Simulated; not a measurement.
**CsH: enthalpy under pressure, worked through**

Computed with an electronic-structure code, DFT r2SCAN, scalar-relativistic, plane waves, PAW. (500 eV cutoff, 6×6×6 k-mesh, Gaussian smearing of 0.02 eV, no spin polarisation)

Starting point, cell and atoms relaxed:

```
CELL_PARAMETERS angstrom
0.00000 3.18800 3.18800
3.18800 0.00000 3.18800
3.18800 3.18800 0.00000
ATOMIC_POSITIONS crystal
Cs 0.00000 0.00000 0.00000
H 0.50000 0.50000 0.50000
```

Cell and atoms were relaxed at each target pressure within the start's symmetry (Fm-3m), at zero temperature; other phases can be more stable under pressure. H = E + PV with P the target; E is the free energy at the smearing used, whose derivative the pressure is, per atom and counted from zero pressure. The mesh named is that at zero pressure; some other pressures ran on another.

Spin-orbit coupling is left out, which matters for the bands and energies of heavy elements.

```tsv
P (GPa)	V (Å³/atom)	E − E0 (meV)	H − H0 (meV)
0	32.401	0.0	0.0
1	29.636	8.5	193.5
4	25.127	74.7	702.0
12	19.813	320.0	1804.0
25	16.185	719.8	3245.3
50	13.113	1405.2	5497.3
90	10.852	2360.9	8456.7
```

Q: Thermodynamics gives dH/dP = V along a relaxed path. Integrate V over P by the trapezoid rule and compare with the computed enthalpies.

A: With 1 eV/Å³ = 160.22 GPa, each step adds the mean volume times ΔP / 160.22:
```csv
P (GPa),∫V dP (meV),H − H0 (meV),difference (meV)
1,193.6,193.5,0.1
4,706.3,702.0,4.3
12,1828.3,1804.0,24.3
25,3288.7,3245.3,43.4
50,5574.5,5497.3,77.2
90,8566.0,8456.7,109.3
```

V(P) curves upward, so the trapezoid rule runs high; integrating a smooth curve through the same points (P as a polynomial of degree 4 in ln V) puts that excess at about 112.1 meV at 90 GPa, against the 109.3 meV found. What is left comes from the shape of V(P) between points this far apart, and from the mesh, the smearing and the stress tolerance.

Q: At 90 GPa, how much of the enthalpy change is stored energy and how much is the PV term?

A: E rises by 2361 meV/atom and PV is 90 × 10.852 / 160.22 = 6096 meV/atom, so PV makes 72 % of ΔH. So between rival structures at high pressure a small difference in volume can outweigh the difference in energy: 1 % of this volume is worth 61.0 meV/atom at this pressure.

Q: What bulk modulus do the lowest pressures give?

A: From the pressures that the runs reached, -0.99 GPa (37.002 Å³) and 1.04 GPa (29.636 Å³), B = −ΔP/Δln V = 2.03 / 0.2220 = 9 GPa, a mean over that range. Where layers or molecules are held by dispersion forces, this functional describes the zero-pressure volume and B poorly.

Q: The gap is 2.795 eV at -0.99 GPa and 2.569 eV at 1.04 GPa. What pressure coefficient and volume deformation potential follow?

A: dE_g/dP = -111.3 meV/GPa, and a_V = dE_g/d ln V = −B dE_g/dP = 1.02 eV. A gap that closes or barely moves under pressure is usual where the conduction edge lies away from the zone centre, has d character, or where the bands broaden faster than they shift. If the edges move to other points of the zone within the range, this is a mean of two slopes. Gaps are generalised Kohn–Sham gaps over the whole zone.

Time and hardware: 14 of the runs behind this (inputs of 2 atoms) took 3 to 18 s of wall time each (median 7.6 s), on one thread of Arm Neoverse V1 or Arm Neoverse V2. Of these: r2SCAN cell relaxation, 6.5 s. Launch command: `dft run input.yaml --threads 1 --pin off --max-ram 2560MiB --backend cpu --events-out ev --progress --plain --runs-dir out`. The hosts were shared, so the times are rough. The program was a development build.
